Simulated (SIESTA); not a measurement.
Runs of SIESTA 5.4.2 on ZnCdTe. It takes space group Cc (No. 9, monoclinic). The conventional cell has a = 7.221 Å, b = 7.314 Å, c = 6.863 Å, α = 90.00°, β = 116.99°, γ = 90.00°. Around Te (site symmetry 1) lie 2 Zn at 2.71 to 2.72 Å and 2 Cd at 2.97 to 3.08 Å. Cd (site symmetry 1) is surrounded by 2 Zn at 2.70 to 2.79 Å and 2 Te at 2.97 to 3.08 Å. Zn (site symmetry 1) has 2 Cd at 2.70 to 2.79 Å and 2 Te at 2.71 to 2.72 Å as nearest neighbours. The cell comes from a database or a generator and needn't be the stable form of this composition.

```tsv
potentials or basis	gap on the mesh (eV)	pressure (GPa)	largest force (eV/Å)
PseudoDojo 0.4 standard (PBEsol files), SZP (energy shift 0.003 Ry)	none	-5.3	(a)
PseudoDojo 0.4 standard (PBEsol files), DZP (energy shift 0.003 Ry; two zetas on semicore shells)	none	-3.5	0.13
PseudoDojo 0.4 standard (PBEsol files), TZDP (energy shift 0.003 Ry; two zetas on semicore shells)	none	-3.8	0.13
PseudoDojo 0.4 standard (PBEsol files), TZP (energy shift 0.003 Ry; two zetas on semicore shells)	none	-3.5	0.11
```

Alike in all rows: task band structure; level PBEsol; no spin polarisation; cell as given; k mesh 6 × 6 × 5; smearing fermi-dirac 0.05 eV; grid cutoff 800 Ry; energy shift 0.003 Ry.

Problem. Estimate the missing entries.

Solution. (a) 0.18.

Caveats: short orbitals over semicore shells can move pressures by several GPa; the valence orbitals were made in a potential fitted to the semicore shell under them, which widens gaps by tenths of an eV or more; spin-orbit coupling is left out, which moves the levels of the heavy elements; the basis of atomic orbitals isn't converged, which shifts pressures, moduli and gaps.

A k mesh can miss the band edges, and the runs leave out spin-orbit coupling on Cd, Te.

A gap of «none» marks a metal or a gap under the smearing width.

Time and hardware: 4 timed runs behind this (PBEsol band structure; inputs of 6 atoms) took 53 s to 2.7 min of wall time each, on one thread of Arm Neoverse V2. Launch command of the longest: `siesta ZnCdTe.fdf > ZnCdTe.out 2>&1`. The hosts were shared, so the times are rough.
